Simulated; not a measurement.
YSb, one cell by several methods

```yaml
crystal:
  lattice:
    - [0.00000, 3.10579, 3.10579]
    - [3.10579, 0.00000, 3.10579]
    - [3.10579, 3.10579, 0.00000]
  atoms:
    - { symbol: Y, position: [0.50000, 0.50000, 0.50000] }
    - { symbol: Sb, position: [0.00000, 0.00000, 0.00000] }
```

Atoms are numbered in the order listed.

Conventional cell: a = 6.212 Å, b = 6.212 Å, c = 6.212 Å, α = 90.00°, β = 90.00°, γ = 90.00°. Y (atom 1) is surrounded by 6 Sb at 3.11 Å. Around Sb (atom 2) lie 6 Y at 3.11 Å.

The cell is the one relaxed in the Materials Project (mp-215), not relaxed further here; entries there can be hypothetical.

No spin–orbit coupling, which matters for the heavy atoms here.

All numbers are computed: DFT, LDA, PAW with the program's default frozen-core files, scalar-relativistic; DFT, LDA, all-electron LAPW, scalar-relativistic.

For PAW: a Γ-centred 10×10×10 k mesh, Fermi–Dirac smearing of 0.05 eV, cutoff 420 eV, no spin polarisation; the PAW files were made with PBE, and the program remakes their frozen cores for this functional. LAPW targets a basis error of 0.25 meV/atom. The runs share mesh, smearing and spin set-up. Plane-wave (PAW) pressures include the program's estimate of the Pulay term.

Stress and pressure are positive in compression.

Levels count from the Fermi level.

```json
{"quantity": "pressure (GPa)", "PAW": "-4.46", "LAPW": "-4.45"}
{"quantity": "highest filled level at W (eV)", "PAW": "-2.277", "LAPW": "-2.277"}
{"quantity": "lowest empty level at W (eV)", "PAW": "2.215", "LAPW": "2.215"}
{"quantity": "highest filled level at X (eV)", "PAW": "-0.481", "LAPW": "-0.481"}
{"quantity": "lowest empty level at X (eV)", "PAW": "2.424", "LAPW": "2.425"}
{"quantity": "highest filled level at K (eV)", "PAW": "-1.372", "LAPW": "-1.372"}
{"quantity": "lowest empty level at K (eV)", "PAW": "0.955", "LAPW": "0.955"}
```

PAW's pressure differs from the LAPW value by about 0.01 GPa or less.

Of two timed runs behind this (inputs of 2 atoms), the shorter took 4.7 s of wall time and the longer 16 s, on one thread (processor not recorded). The program was a development build.
